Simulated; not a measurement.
# Rb3Ag: do energies and stresses tell the same story?

Computed with DFT r2SCAN, scalar-relativistic, plane waves, PAW.

Plane waves to 500 eV, a k mesh through Γ of 8×8×8 on the computed 4-atom cell and Gaussian smearing (0.10 eV); no spin polarisation.

Relaxed cell: Pm-3m, a = 6.057 Å, b = 6.057 Å, c = 6.057 Å, α = 90.00°, β = 90.00°, γ = 90.00°, 4 atoms in the primitive cell. Whether it is the stable form of this composition wasn't checked.

Energies at zero smearing and pressures from the stress tensor, at volumes with shape and atoms relaxed:
```csv
V (Å³/atom),E − E(first) (meV/atom),P (GPa)
52.227,0.00,0.334
53.893,-2.53,0.157
55.560,-3.36,0.006
57.227,-2.73,-0.123
58.894,-0.85,-0.235
```

Task: Check P = −dE/dV between neighbouring volumes, and get the bulk modulus from the pressures alone.

Result: With 1 eV/Å³ = 160.2 GPa:
| middle V (Å³/atom) | −ΔE/ΔV (GPa) | mean P (GPa) |
| --- | --- | --- |
| 53.060 | 0.243 | 0.245 |
| 54.727 | 0.080 | 0.082 |
| 56.394 | -0.060 | -0.059 |
| 58.060 | -0.181 | -0.179 |

The two differ by 0.002 GPa at most. The mean of two end pressures misses the average over a step by about ΔV² P″/12, up to 0.002 GPa here; with that taken off 0.001 GPa remains. Around V = 55.560 Å³/atom, the two neighbours give B = −V ΔP/ΔV = 55.560 × 0.281 / 3.334 = 4.7 GPa, against B0 = 4.6 GPa from the Birch–Murnaghan fit of the energies.

Wall time of the runs with 4 atoms in the input, where recorded: r2SCAN single point (5 runs), 32 s to 2.4 min each; r2SCAN cell relaxation, 2.4 min. They ran on one thread (processor not recorded). Launch command: `dft run input.yaml --threads 1 --pin off --max-ram 2560MiB --backend cpu --events-out ev --progress --plain --runs-dir out`. The times give a sense of scale, and aren't a controlled comparison. The program was a development build.
